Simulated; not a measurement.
Set up this calculation, as the native input.

- Task: single point
- Functional: PBE
- Potentials or basis: built-in PAW
- Cutoff: 420 eV (not typed: the program's choice for these potentials)
- k mesh: 9 × 9 × 9
- Occupations: fermi-dirac, width 0.05 eV
- Spin: no spin polarisation

MoSe2:

```
Mo Se
1.0
     1.66007    0.95844    6.85979
    -1.66007    0.95844    6.85979
     0.00000   -1.91688    6.85979
Mo Se
1 2
Direct
  0.65668 0.67054 0.66683
  0.26638 0.25385 0.24080
  0.42268 0.40904 0.40796
```

The cell comes from a database or a generator and needn't be the stable form of this composition.

The cell isn't the ideal one: atoms moved at random, drawn with an rms of 0.05 Å.

One way to write it, as run:

input.yaml

```yaml
crystal:
  lattice:
    - [1.6600684646, 0.9584409749, 6.859786385]
    - [-1.6600684646, 0.9584409749, 6.859786385]
    - [0.0, -1.9168819498, 6.859786385]
  atoms:
    - { symbol: Mo, position: [0.656678, 0.670539, 0.666832] }
    - { symbol: Se, position: [0.266376, 0.253853, 0.240803] }
    - { symbol: Se, position: [0.422677, 0.409043, 0.407962] }
hamiltonian:
  xc: pbe
  pseudopotentials: { kind: paw }
kpoints:
  mp_grid: { grid: [9, 9, 9] }
scf:
  occupations: { method: fermi_dirac, width: 0.05 }
output:
  forces: true
  stress: true
  eigenvalues: true
```

Potentials or basis: built-in PAW.

Run with:

```console
$ dft run input.yaml --threads 2 --pin off --max-ram 5120MiB --backend cpu --events-out ev --progress --plain --runs-dir out
```

It gave:

- Pressure: 2.6 GPa
- Largest force: 1.552 eV/Å
- Band gap on the k mesh: 1.10 eV, indirect (least direct gap 1.41 eV)

Caveat: odd divisions of the mesh miss points on the zone boundary, where band edges often lie, so the gap on the mesh can be too wide.

It took 36 s on 2 threads of Intel(R) Xeon(R) Processor @ 2.70GHz, on a shared host, peak memory 0.77 GiB.
